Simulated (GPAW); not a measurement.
The system is Bi.

```
Bi
1.0
    -1.98143    1.98143    1.98143
     1.98143   -1.98143    1.98143
     1.98143    1.98143   -1.98143
Bi
1
Cartesian
  0.0000 0.0000 0.0000
```

This isn't the form of Bi at room conditions, which is rhombohedral.

- Program: GPAW 26.7.0
- Task: relaxation of cell and atoms
- Functional: PBEsol
- Dispersion: D4
- Potentials or basis: PAW data sets generated in the run's folder for this functional
- Cutoff: 600 eV
- Basis: pw
- k mesh: 9 × 9 × 9
- Occupations: fermi-dirac, width 0.05 eV
- Spin: no spin polarisation

At the start: pressure -3.7 GPa; volume 31.12 Å³/atom.

**Question.** How do energy, volume and symmetry change on relaxing?

**Answer.** Over 9 steps the energy falls by 23.8 meV/atom and the volume is 29.13 Å³/atom (-6.4 %); space group Im-3m (No. 229, to 0.05 Å).

The path:
| step | energy change (eV) | largest force (eV/Å) | pressure (GPa) | volume (Å³) |
| --- | --- | --- | --- | --- |
| 1 | 0.0000 | 0.0000 | -3.71 | 31.12 |
| 2 | -0.0130 | 0.0000 | -2.62 | 30.45 |
| 3 | -0.0234 | 0.0000 | -0.56 | 29.36 |
| 4 | -0.0185 | 0.0000 | 2.00 | 28.22 |
| 5 | -0.0194 | 0.0000 | 1.82 | 28.29 |
| 6 | -0.0208 | 0.0000 | 1.47 | 28.43 |
| 7 | -0.0223 | 0.0000 | 1.00 | 28.63 |
| 8 | -0.0235 | 0.0000 | 0.46 | 28.87 |
| 9 | -0.0238 | 0.0000 | -0.10 | 29.13 |

Final structure:
```
Bi
1.0
    -1.93842    1.93842    1.93842
     1.93842   -1.93842    1.93842
     1.93842    1.93842   -1.93842
Bi
1
Direct
  0.00000 0.00000 0.00000
```

Caveat: the real-space grid changes only in steps as the cell moves; pairwise dispersion overbinds metals, which lowers pressure and volume.

Cost: the PBEsol+D4 cell relaxation behind this took 70 s (wall time) on one thread of Arm Neoverse V1. The host was shared with other jobs, which can slow a run.
